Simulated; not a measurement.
## Mg2PClO4: Mg-25 nuclear quadrupole resonance

Cell: a computed structure from the Materials Project (it need not be an observed phase), atoms as given.

```cif
data_Mg2PClO4
_symmetry_space_group_name_H-M 'Pna2_1'
_symmetry_Int_Tables_number 33
_cell_length_a 11.0679
_cell_length_b 8.0107
_cell_length_c 4.8650
_cell_angle_alpha 90.000
_cell_angle_beta 90.000
_cell_angle_gamma 90.000
loop_
_atom_site_label
_atom_site_type_symbol
_atom_site_symmetry_multiplicity
_atom_site_Wyckoff_symbol
_atom_site_fract_x
_atom_site_fract_y
_atom_site_fract_z
Mg1 Mg 4 a 0.3725 0.1633 0.5072
Mg3 Mg 4 a 0.6217 0.4016 0.0005
P P 4 a 0.8336 0.1205 0.9529
Cl Cl 4 a 0.0621 0.3781 0.2576
O17 O 4 a 0.7296 0.4602 0.3473
O18 O 4 a 0.7331 0.7783 0.3479
O19 O 4 a 0.6518 0.6196 0.7687
O21 O 4 a 0.9579 0.1231 0.7968
```

One atom of each set is listed.

Level of theory: DFT, r2SCAN, plane waves and PAW, scalar-relativistic, 500 eV cutoff, Γ-centred 3×3×5 k-points, Fermi–Dirac smearing 0.02 eV.

Mg-25: I = 5/2, Q = 199.4 mb (year-2017 value). Static lattice, zero field.

Problem. At which frequencies do the Mg-25 NQR lines lie?

Solution. For I = 5/2 and η = 0 the lines are 3|C_Q|/20 and twice that; η pulls their ratio below 2.

| site | atoms | V_zz (10²¹ V/m²) | C_Q (MHz) | η | line frequencies (MHz) |
| --- | --- | --- | --- | --- | --- |
| Mg1 | 4 | -1.17 | -5.66 | 0.50 | 1.05, 1.63 |
| Mg3 | 4 | -1.65 | -7.95 | 0.25 | 1.27, 2.36 |

The largest force is 0.5 eV/Å, so the atoms aren't at the calculated equilibrium and relaxing them would move these values.

Timing: the run behind this (32 atoms in its input) needed 4.8 min on one thread of Arm Neoverse V1. Launch command: `dft run input.yaml --threads 1 --pin off --max-ram 2560MiB --backend cpu --events-out ev --progress --plain --runs-dir out`. The host was shared, and the program was a development build.
